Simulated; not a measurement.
CuCl$_{2}$: frozen-core PAW against all-electron methods

```
CELL_PARAMETERS angstrom
3.45190 -1.64975 0.00000
3.45190 1.64975 0.00000
-3.26775 0.00000 5.77461
ATOMIC_POSITIONS crystal
Cu 0.00000 0.00000 0.00000
Cl 0.72460 0.72460 0.22940
Cl 0.27540 0.27540 0.77060
```

Atom numbers follow the list: Cu1, Cl2, Cl3.

The cell is COD entry 9001506, as deposited and not checked against the literature; nothing was relaxed.

Levels of theory: DFT, PBE, PAW with the program's default frozen-core files, scalar-relativistic; DFT, PBE, all-electron PAW with datasets made for the crystal, scalar-relativistic; DFT, PBE, all-electron LAPW, scalar-relativistic.

For PAW: a Γ-centred 14×14×7 k mesh, Fermi–Dirac smearing of 0.03 eV, cutoff 420 eV, no spin polarisation. The crystal-made all-electron datasets (AE datasets) take a cutoff of 320 eV at this cell. LAPW targets a basis error of 0.5 meV/atom. The runs share mesh, smearing and spin set-up. Plane-wave (PAW) pressures include the program's estimate of the Pulay term.

Stress and pressure are positive in compression.

Levels count from the Fermi level.

| quantity | PAW | AE datasets | LAPW |
| --- | --- | --- | --- |
| pressure (GPa) | 2.37 | 2.37 | 2.37 |
| stress xx (GPa) | 2.46 | 2.44 | 2.44 |
| stress yy (GPa) | 2.02 | 2.03 | 2.03 |
| stress zz (GPa) | 2.64 | 2.64 | 2.64 |
| force on Cl2, z (eV/Å) | 0.281 | 0.281 | 0.281 |
| highest filled level at Y2 (eV) | -0.581 | -0.607 | -0.607 |
| lowest empty level at Y2 (eV) | 0.410 | 0.408 | 0.408 |
| highest filled level at Γ (eV) | -0.653 | -0.679 | -0.678 |
| lowest empty level at Γ (eV) | 0.378 | 0.377 | 0.377 |
| highest filled level at M2 (eV) | -0.852 | -0.882 | -0.882 |
| lowest empty level at M2 (eV) | 0.296 | 0.294 | 0.294 |

PAW's pressure differs from the LAPW value by about 0.01 GPa or less.

Timing: 3 timed runs behind this (inputs of 3 atoms) needed 50 s to 3.7 min of wall time each, on one thread (processor not recorded). The program was a development build.
